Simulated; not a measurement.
**Compressing NbH**

Method: DFT PBE, scalar-relativistic, plane waves, PAW. Settings: 420 eV cutoff, 18×18×18 k-mesh, Gaussian smearing of 0.10 eV, no spin polarisation.

Starting point, cell and atoms relaxed:

```
CELL_PARAMETERS angstrom
-1.60695 1.60695 1.96424
1.60695 -1.60695 1.96424
1.60695 1.60695 -1.96424
ATOMIC_POSITIONS crystal
Nb 0.00000 0.00000 0.00000
H 0.50000 0.50000 0.00000
```

Cell and atoms are relaxed at each pressure within the symmetry of the start, at zero temperature, so transitions that lower the symmetry aren't seen. The k-mesh given is that at zero pressure and may differ at others. a, b and c are the lengths of the cell vectors above.

| P (GPa) | V (Å³/atom) | V/V0 | a (Å) | b (Å) | c (Å) |
| --- | --- | --- | --- | --- | --- |
| -3 | 10.31 | 1.016 | 3.020 | 3.020 | 3.020 |
| 0 | 10.14 | 1.000 | 3.004 | 3.004 | 3.004 |
| 3 | 9.99 | 0.985 | 2.989 | 2.989 | 2.989 |
| 8 | 9.75 | 0.961 | 2.966 | 2.966 | 2.966 |
| 15 | 9.45 | 0.932 | 2.940 | 2.940 | 2.940 |
| 30 | 8.93 | 0.881 | 2.893 | 2.893 | 2.893 |
| 60 | 8.19 | 0.808 | 2.819 | 2.819 | 2.819 |

(1) What bulk modulus and pressure derivative fit these points?

Answers

(1) A third-order Birch–Murnaghan fit gives B0 = 185 GPa and B0' = 3.9.

Timing: 7 of the runs behind this (inputs of 2 atoms) took 27 to 54 s of wall time each (median 42 s), on one thread (processor not recorded). For example: PBE cell relaxation, 44 s. Launch command: `dft run input.yaml --threads 1 --pin off --max-ram 1331MiB --backend cpu --events-out ev --progress --plain --runs-dir out`. The program was a development build.
